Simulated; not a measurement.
**Co4N (Pm-3m): equation of state**

An exercise on one series of results from a longer session: the logs are not shown, and one member is left open.

Method: DFT LDA, scalar-relativistic, plane waves, PAW.

### Starting point

It takes space group Pm-3m (No. 221, cubic). Conventional cell: a = 3.632 Å, b = 3.632 Å, c = 3.632 Å, α = 90.00°, β = 90.00°, γ = 90.00°. Around Co (site symmetry 4/mmm) lie 2 N at 1.82 Å. Around Co (site symmetry m-3m) lie 12 Co at 2.57 Å. N (site symmetry m-3m) has 6 Co at 1.82 Å as nearest neighbours.

Structure file:

```
CELL_PARAMETERS angstrom
3.63159 0.00000 0.00000
0.00000 3.63159 0.00000
0.00000 0.00000 3.63159
ATOMIC_POSITIONS crystal
Co 0.50000 0.00000 0.00000
Co 0.00000 0.50000 0.00000
Co 0.00000 0.00000 0.50000
Co 0.50000 0.50000 0.50000
N 0.00000 0.00000 0.00000
```

This cell comes from an earlier session at LDA: 9.579 Å³/atom at -0.01 GPa, on a 10×10×10 mesh.

Volume factors to run: 0.980, 1.020, 0.960, 1.040.

Set-up of the first run:

Input file input.yaml:

```yaml
crystal:
  lattice:
    - [3.6072177905, 0.0, 0.0]
    - [0.0, 3.6072177905, 0.0]
    - [0.0, 0.0, 3.6072177905]
  atoms:
    - { symbol: Co, position: [0.5, 0.0, 0.0], spin: 1.4 }
    - { symbol: Co, position: [0.0, 0.5, 0.0], spin: 1.4 }
    - { symbol: Co, position: [0.0, 0.0, 0.5], spin: 1.4 }
    - { symbol: Co, position: [0.5, 0.5, 0.5], spin: 2.07 }
    - { symbol: "N", position: [0.0, 0.0, 0.0] }
basis:
  ecutwfc: 420
  ecutrho_ratio: 4
kpoints:
  mp_grid: { grid: [10, 10, 10] }
hamiltonian:
  xc: lda
scf:
  occupations: { method: gaussian, width: 0.05 }
output:
  forces: true
  stress: true
  eigenvalues: true
  populations: true
magnetization:
  spin_polarized: true
```

The run is started by

```sh
dft run input.yaml --threads 2 --pin off --max-ram 5120MiB --backend cpu --events-out ev --progress --plain --runs-dir out
```

Steps of the session up to this table: At 0.980 of the relaxed volume; Scaling the volume by 1.020; Volume × 0.960; At 1.040 of the relaxed volume.

One table of the session follows, with a row left open; its other results are not shown here.

It belongs to the step «The fit». 

```
volume (Å³/atom)  energy (meV/atom)  pressure (GPa)  moment of atom 4 (μB)
           9.196              13.88           11.97                   1.84
           9.387               3.43            5.67                   1.86
           9.579               0.00           -0.01                   1.88
           9.771                  ?               ?                      ?
           9.962              12.34          -10.05                   1.90
```

Estimate the missing values for volume (Å³/atom) = 9.771.

Worked estimate for «energy (meV/atom)». A straight line through the neighbours (9.579, 0.00) and (9.962, 12.34) gives 0.00 + (12.34 − 0.00) × (9.771 − 9.579) / (9.962 − 9.579) = 6.19; a parabola fitted to 3 rows on both sides gives 2.99.

**Answer.** energy (meV/atom): 3.13; pressure (GPa): -5.26; moment of atom 4 (μB): 1.89. In «energy (meV/atom)» the line misses by +3.06 and the parabola by -0.14.

Timing: 5 of the runs behind this (inputs of 5 atoms) took 13 to 53 s of wall time each (median 16 s), on 2 threads of Arm Neoverse V2. The hosts were shared, so the times are rough. The program was a development build.
